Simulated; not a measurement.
# SiS₂ under strain

Method: DFT PBEsol, scalar-relativistic, plane waves, PAW. Run with 420 eV cutoff, 4×4×4 k-mesh, Gaussian smearing of 0.02 eV, no spin polarisation.

Reference structure (relaxed):

```xyz
12
Lattice="5.5001 0.0000 0.0000 0.0000 5.5001 0.0000 0.0000 0.0000 8.6084" Properties=species:S:1:pos:R:3 pbc="T T T"
Si    0.0000    0.0000    0.0000
Si    0.0000    2.7500    2.1521
Si    2.7500    2.7500    4.3042
Si    2.7500    0.0000    6.4563
S     1.2391    1.3750    1.0760
S     4.1250    1.5109    3.2281
S     4.2609    4.1250    1.0760
S     1.3750    3.9891    3.2281
S     3.9891    4.1250    5.3802
S     1.3750    4.2609    7.5323
S     1.5109    1.3750    5.3802
S     4.1250    1.2391    7.5323
```

Deformation: shear that moves c along a by the strain times its height over the a-b plane, the cell held and the atoms relaxed, all within the symmetry that the strain leaves. Energies are extrapolated to zero smearing. Gaps are Kohn–Sham gaps, read on the k-mesh where the zone wasn't searched.

```
strain (%)  ΔE (meV/atom) a (Å) b (Å) c (Å) gap (eV)
      +0.0            0.0  5.500  5.500  8.608      2.90
      +1.5            0.5  5.500  5.500  8.609      2.90
      +3.0            2.0  5.500  5.500  8.612      2.90
      +4.5            4.4  5.500  5.500  8.617      2.90
      +6.0            7.9  5.500  5.500  8.624      2.90
      +9.0           17.8  5.500  5.500  8.643      2.87
```

(1) What stiffness (1/V) d²E/dε² at zero strain does a cubic fit over all points give?

## Answers

(1) A cubic fit gives (1/V) d²E/dε² = 32 GPa at zero strain (the shear constant for this plane and direction).

Run times: 11 of the runs behind this (inputs of 12 atoms) took 9 s to 4 min of wall time each (median 1.8 min), on one thread of Arm Neoverse V2 or Intel Xeon Platinum 8488C (Sapphire Rapids). For example: PBEsol single point, 9 s; PBEsol relaxation (5 runs), 86 s to 2.1 min each. The times give a sense of scale, and aren't a controlled comparison. The hosts were shared, and the program was a development build.
